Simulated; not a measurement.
Crystal: YSn3.

```xyz
4
Lattice="4.7003 0.0000 0.0000 0.0000 4.7003 0.0000 0.0000 0.0000 4.7003" Properties=species:S:1:pos:R:3 pbc="T T T"
Sn    0.0000    2.3502    2.3502
Sn    2.3502    0.0000    2.3502
Sn    2.3502    2.3502    0.0000
Y     0.0000    0.0000    0.0000
```

The cell is a database's computed one.

| Property | Result |
| --- | --- |
| Program | unnamed code |
| Task | single point |
| Functional | PBE |
| Potentials or basis | all-electron LAPW, scalar-relativistic |
| Cutoff | 165 eV (chosen from the basis error) |
| Basis error allowed | 0.001 eV/atom |
| k mesh | 6 × 6 × 6 |
| Occupations | fermi-dirac, width 0.05 eV |
| Spin | no spin polarisation |

On this cell: pressure 1.1 GPa; largest force zero by symmetry; band gap on the k mesh none (metal or under the smearing width).

The same run follows on a disturbed copy (atoms moved at random, drawn with an rms of 0.05 Å):

```xyz
4
Lattice="4.7003 0.0000 0.0000 0.0000 4.7003 0.0000 0.0000 0.0000 4.7003" Properties=species:S:1:pos:R:3 pbc="T T T"
Sn   -0.0381    2.3514    2.2933
Sn    2.3109    0.0226    2.3303
Sn    2.3460    2.3462   -0.0242
Y    -0.0090    0.0649    0.0332
```

**Question.** What does the disturbed cell give?

**Answer.** The energy (extrapolated to zero smearing) moves by +6.4 meV/atom; pressure 1.2 GPa; largest force 0.429 eV/Å; band gap on the k mesh none (metal or under the smearing width).

Forces on the atoms (eV/Å):
```
Sn   0.032  0.191  0.269
Sn   0.074 -0.102  0.122
Sn  -0.064  0.206 -0.082
Y   -0.042 -0.295 -0.309
```

Stress tensor (GPa, compression positive):
```
 1.18 -0.01  0.05
-0.01  1.23  0.09
 0.05  0.09  1.22
```

The runs don't all hold the same shells in valence.

Time and hardware: of two timed runs behind this (PBE single point; inputs of 4 atoms), the shorter took 14 s of wall time and the longer 2.6 min, on 2 threads of Arm Neoverse V1. Launch command: `dft run input.yaml --threads 2 --pin off --max-ram 6144MiB --backend cpu --events-out ev --progress --plain --runs-dir out`. The hosts were shared with other jobs. The program was a development build.
